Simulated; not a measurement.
# LaZn: band structure with r2SCAN

The system is LaZn.

```
La Zn
1.0
     3.75000    0.00000    0.00000
     0.00000    3.75000    0.00000
     0.00000    0.00000    3.75000
La Zn
1 1
Direct
  0.50000 0.50000 0.50000
  0.00000 0.00000 0.00000
```

```
Program                             : unnamed code
Task                                : band structure
Functional                          : r2SCAN
Potentials or basis                 : built-in PAW
Cutoff                              : 500 eV (not typed: the program's choice for these potentials)
k mesh                              : 7 × 7 × 7
Occupations                         : fermi-dirac, width 0.05 eV
Spin                                : spin-orbit coupling, no magnetisation
Path                                : [["G", "X", "M", "G", "R", "X"], ["M", "R"]]
Points for each segment of the path : 14
```

| Quantity | Value |
| --- | --- |
| Pressure | 0.3 GPa |
| Band gap on the k mesh | none (metal or under the smearing width) |

Levels at the corners of the path, in eV from the Fermi level:
| point | band 21 | band 22 | band 23 | band 24 | band 25 | band 26 | band 27 | band 28 |
| --- | --- | --- | --- | --- | --- | --- | --- | --- |
| Γ | -0.32 | -0.32 | -0.32 | -0.32 | 1.94 | 1.94 | 1.94 | 1.94 |
| X | -2.62 | -2.62 | 0.25 | 0.25 | 1.18 | 1.18 | 1.27 | 1.27 |
| M | 0.34 | 0.34 | 0.53 | 0.53 | 0.54 | 0.54 | 2.00 | 2.00 |
| Γ | -0.32 | -0.32 | -0.32 | -0.32 | 1.94 | 1.94 | 1.94 | 1.94 |
| R | -2.28 | -2.28 | -2.28 | -2.28 | -1.60 | -1.60 | 2.16 | 2.16 |
| X | -2.62 | -2.62 | 0.25 | 0.25 | 1.18 | 1.18 | 1.27 | 1.27 |
| M | 0.34 | 0.34 | 0.53 | 0.53 | 0.54 | 0.54 | 2.00 | 2.00 |
| R | -2.28 | -2.28 | -2.28 | -2.28 | -1.60 | -1.60 | 2.16 | 2.16 |

It took 27 s on 2 threads of Arm Neoverse V2, with other jobs on the host, peak memory 0.67 GiB.

Caveat: the magnetic or orbital state may not be the lowest; the PAW data sets come from PBE, with cores solved anew for the run's functional, which leaves a small shift of forces and pressure.
